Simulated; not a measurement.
The cell comes from COD entry 9008977, which wasn't checked; take it as a given geometry. The listed cell was then made from it by scaling, straining or moving an atom.

HgF: DFT, PBEsol, all-electron PAW with datasets made for the crystal, scalar-relativistic. What sets it apart from a plain run of this crystal: equal xx and yy strain of -2 %.

Command: `dft run input.yaml --threads 1 --pin off --max-ram 4096MiB --backend cpu --events-out ev --progress --plain --runs-dir out` The run took 35 s on 1 thread of Arm Neoverse V2, with other jobs on the host, peak memory 0.97 GiB.

```yaml
crystal:
  lattice:
    - [-1.7934, 1.7934, 5.45]
    - [1.7934, -1.7934, 5.45]
    - [1.7934, 1.7934, -5.45]
  atoms:
    - { symbol: Hg, position: [0.111, 0.111, 0.0] }
    - { symbol: Hg, position: [0.889, 0.889, 0.0] }
    - { symbol: F, position: [0.323, 0.323, 0.0] }
    - { symbol: F, position: [0.677, 0.677, 0.0] }
kpoints:
  mp_grid: { grid: [10, 10, 10] }
scf:
  occupations: { method: fermi_dirac, width: 0.02 }
hamiltonian:
  xc: pbesol
  pseudopotentials: { kind: all_electron, datasets: crystal }
output:
  forces: true
  stress: true
  eigenvalues: true
  efg: { contact_densities: true }
```

Output:

```
basis.fft_grid_basis auto: the FFT boxes are laid along the combinations [[1, 0, 1], [0, 1, 1], [0, 0, 1]] of the cell's own vectors, 3.587, 3.587 and 6.011 Å long. The dense box has 24×24×40 points. Along the cell's own vectors, as sized, it would have 40×40×40, 2.78 times as many. Of the 16 symmetry operations that the crystal satisfies within crystal.symmetry.tolerance (time reversal apart; of a slab, those that keep its plane) the dense box along the cell's own vectors carries 16, and the one as laid loses 12 of those. basis.fft_grid_basis: typed keeps the cell's own vectors: state it where this run's energies or levels are differenced outside the engine with another run's, or held beside a run that keeps those vectors.
hamiltonian.pseudopotentials.datasets: crystal makes datasets for this crystal and solves the spheres of its atoms anew in each pass: cutoff 360.0 eV, the density's 1440.0 eV; for an error of 0.50 meV an atom under PBE, 2.0 meV for the cell; an energy difference from a run of another recipe may be off by several times the error for the cell, under r2SCAN by more, where some 0.1 meV an atom stays at smaller errors; F in spheres of 1.101 Å, 7 of its electrons in bands; Hg in spheres of 1.207 Å, 12 of its electrons in bands, 8 on its site; only band paths and densities of states list, in semicore columns, the levels of the semicore shells that are solved separately: 5s of Hg, 5p of Hg
Hg: output.efg is read without spin–orbit coupling, which moves field gradients at and beside such atoms by some per cent and up to a factor of two; PAW files take it under magnetization.noncollinear and magnetization.spin_orbit
Engine: dft
Pseudopotentials: kind: all_electron
Pseudopotential: Hg, paw, valence charge 20, recommended cutoff 360 eV (normal), Koelling and Harmon's equation, gaussian nucleus
Pseudopotential: F, paw, valence charge 7, recommended cutoff 360 eV (normal), Koelling and Harmon's equation, gaussian nucleus
Functional definition: PBEsol
  exchange = pbesol_x
  correlation = pbesol_c
Crystal: 4 atoms, lattice volume = 70.115 Å³
Basis set: ecut = 360 eV, 1093 PW (Γ), FFT grids on a1+a3, a2+a3, a3, exchange–correlation on 48×48×80 points (8 copies of the dense FFT grid, shifted against one another)
Bands: 23, of which v1, the nominal top of the filled ones, is band 19 counted from 1 (18 counted from 0)
Symmetry: 16 space group operations
Space group: I4/mmm (ITA 139), of the structure as read, at distance tolerance 4.1e-5 Å
k-points: 102 of 1000
Non-local potential: Hg, projectors of the file, l = 0: 1, l = 1: 1, l = 2: 2
Non-local potential: F, projectors of the file, l = 0: 2, l = 1: 2
PAW form: soft (Blöchl's): semilocal exchange-correlation on the pseudo side does not see the compensation charge
PAW one-centre angular grid: Hg, 590 points (default); XC on its mesh's 1769 points in the sphere
PAW one-centre angular grid: F, 110 points (default); XC on its mesh's 1961 points in the sphere
Initial density: superposition of atomic densities (neutral atoms: chi_scale 0, normalization atom)
Initial wavefunctions: pseudopotential atomic-orbital guess
Functional: x = pbesol(κ = 0.804, μ = 0.12345679012345678), c = pbesol(β = 0.046)
iter 1 solved again at ethr=1.68e-2 eV; its pass at ethr=1.00e-1 eV (dr2=6.39e0 eV) is discarded
SCF iter   1: F=—  HF=-1072791.581843 eV  |F-HF|=—  |Δ(HF+E_count)|=         —  Δρ=8.84e-2  dr2=6.49e0  ethr=1.68e-2  ⟨swp⟩=2.1  Hψ=11714  notcnv=0
preconditioner: auto → Resta (q_TF=auto, 2.464 Å⁻¹)  ε∞=6.0  [insulator: Δε(μ)=0.694 eV  Ē_g=12.243 eV  σ=0.020 eV  W_gap=1.00  n_scr=20 (ndim 8)  ℏωp=27.3 eV  f_vac=0.026  D(μ)=0.00/eV (n_scr^D=0)  ε∞_Penn≈6.0]
iter 2 solved again at ethr=1.06e-3 eV; its pass at ethr=1.68e-2 eV (dr2=4.03e-1 eV) is discarded
SCF iter   2: F=—  HF=-1072789.797882 eV  |F-HF|=—  |Δ(HF+E_count)|=    1.78e0  Δρ=2.98e-2  dr2=3.99e-1  ethr=1.06e-3  ⟨swp⟩=2.2  Hψ=10458  notcnv=0  defer=15
SCF iter   3: F=—  HF=-1072789.583112 eV  |F-HF|=—  |Δ(HF+E_count)|=   2.15e-1  Δρ=1.75e-2  dr2=2.81e-1  ethr=1.05e-3  ⟨swp⟩=3.1  Hψ=5498  notcnv=0  defer=6
SCF iter   4: F=—  HF=-1072789.505119 eV  |F-HF|=—  |Δ(HF+E_count)|=   7.80e-2  Δρ=7.36e-3  dr2=2.24e-2  ethr=7.39e-4  ⟨swp⟩=3.1  Hψ=6122  notcnv=0  defer=10
SCF iter   5: F=—  HF=-1072789.500467 eV  |F-HF|=—  |Δ(HF+E_count)|=   4.65e-3  Δρ=2.27e-3  dr2=2.03e-3  ethr=5.90e-5  ⟨swp⟩=3.1  Hψ=4957  notcnv=0  defer=23
SCF iter   6: F=—  HF=-1072789.502127 eV  |F-HF|=—  |Δ(HF+E_count)|=   1.66e-3  Δρ=3.16e-4  dr2=8.98e-5  ethr=5.35e-6  ⟨swp⟩=3.1  Hψ=5809  notcnv=0  defer=12
SCF iter   7: F=—  HF=-1072789.502108 eV  |F-HF|=—  |Δ(HF+E_count)|=   1.90e-5  Δρ=1.23e-4  dr2=1.40e-5  ethr=2.36e-7  ⟨swp⟩=3.1  Hψ=4686  notcnv=0  defer=8
SCF iter   8: F=—  HF=-1072789.502116 eV  |F-HF|=—  |Δ(HF+E_count)|=   7.40e-6  Δρ=3.42e-5  dr2=9.27e-7  ethr=3.68e-8  ⟨swp⟩=3.1  Hψ=4803  notcnv=0  defer=6
SCF iter   9: F=-1072789.502117 eV  HF=-1072789.502117 eV  |F-HF|=1.56e-7  |Δ(HF+E_count)|=   1.28e-6  Δρ=9.96e-6  dr2=8.80e-8  ethr=2.44e-9  ⟨swp⟩=3.1  Hψ=5219  notcnv=0  defer=5
SCF 1 converged in 9 iterations: F = -1072789.502114 eV  dr2 = 8.80e-8
  Residual-converged pass: ⟨swp⟩=3.1  Hψ=5767  notcnv=0  max |occ|·‖R‖ = 6.6e-6 eV (tolerance 6.7e-6 eV)  dr2=8.88e-8  dr2_onsite=2.67e-8  max |Δocc| = 1.2e-17
  greatest PAW one-centre occupation: 0.965 electrons in one spin orbital (limit 2), on the F atom at site 3 (counted from 0), in its partial waves of l = 0
SCF converged after 9 iterations
Free energy (F): -1072789.502114 eV
Harris-Foulkes:  -1072789.502113 eV  (|F-HF|=1.56e-7)
Internal energy: -1072789.502114 eV  (E = F + TS)
E sigma→0 (E₀):  -1072789.502114 eV
Past the cutoff: the bands carry plane waves up to 1.75 times it, of which those up to 1.5 times it add -0.000207 eV an atom, each by itself; the spheres take 0.000230 eV an atom off the energy for waves past 1.75 times it
By the cutoff:   a pressure is off by up to 0.007 GPa (1.2 times the spheres' own share and the shells' term, over an atom's volume, and 0.004 GPa: a bound that held against runs at twice the plane waves)
Past the cutoffs: a stress includes 0.0028 GPa for waves and charges beyond them, in addition to the slope of what the spheres take
In the spheres:  the bands' charges fall short by 1.4e-6 e at most (sound up to 1e-3), those of shells solved beside the bands by 9.4e-7 e (sound up to 5e-4)
Fermi energy:    11.237177 eV
--- Per-component energies (eV) ---
  The terms above E_closure are by the made datasets' own strengths, without shells solved beside the bands.
--- Forces (eV/Å), atoms counted from 1 ---
  atom   1  Hg     0.00000000     0.00000000     2.31766363
  atom   2  Hg    -0.00000000    -0.00000000    -2.31766363
  atom   3  F      0.00000000     0.00000000    -0.76011127
  atom   4  F      0.00000000     0.00000000     0.76011127
  max |Σ_I F_I| component: 1.33e-15 eV/Å
--- Stress (GPa, compression-positive) ---
        0.228741      -0.000000       0.000000
       -0.000000       0.228741       0.000000
        0.000000       0.000000       3.661983
  P = ⅓ Tr σ = 1.3732 GPa (13.732 kbar)
  It holds what live shells' own plane waves past their cutoff add
--- PAW observables at the nuclei: V_zz in 10²¹ V/m², potentials from the cell's mean, atoms counted from 1 ---
  atom   1  Hg V_zz =   -26.618035   η = 0.0000   by run symmetry: allowed
            electrostatic potential = -16787.602044 V   contact ρ = 14102609.160472 e/Å³
  atom   2  Hg V_zz =   -26.618035   η = 0.0000   by run symmetry: allowed
            electrostatic potential = -16787.602044 V   contact ρ = 14102609.160472 e/Å³
  atom   3  F  V_zz =    +4.621208   η = 0.0000   by run symmetry: allowed
            electrostatic potential = -741.580552 V   contact ρ = 3113.139415 e/Å³
  atom   4  F  V_zz =    +4.621208   η = 0.0000   by run symmetry: allowed
            electrostatic potential = -741.580552 V   contact ρ = 3113.139415 e/Å³
--- Band table (eV; the first three rows and the last of 102) ---
  k-point 0: bands = ["-10.6462", "-10.2957", "3.7266", "5.3891", "5.3891", "5.6232", "5.9093", "6.1698", "6.1698", "6.2935", "6.5782", "6.6187", "6.9143", "7.0209", "8.1746", "8.3809", "8.3809", "8.4650", "8.4650", "13.9612"]
  k-point 1: bands = ["-10.6207", "-10.3023", "3.7485", "5.3166", "5.3566", "5.6843", "5.8355", "6.0179", "6.0997", "6.2412", "6.6091", "6.7118", "6.9087", "7.0732", "7.7585", "8.3870", "8.4689", "8.6481", "9.1467", "14.1238"]
  k-point 2: bands = ["-10.5561", "-10.3226", "3.8012", "5.1216", "5.2908", "5.7101", "5.7591", "5.8469", "5.9082", "6.3739", "6.5845", "6.8677", "6.8833", "7.1274", "7.8283", "8.3756", "8.4600", "9.0533", "9.8848", "14.5376"]
  k-point 101: bands = ["-10.6321", "-10.3049", "3.9596", "5.0620", "5.0620", "5.5006", "5.5448", "5.9946", "6.0870", "6.3338", "6.5357", "6.9392", "6.9392", "7.9299", "7.9299", "8.4258", "8.4258", "8.4494", "9.6262", "11.7640"]
```
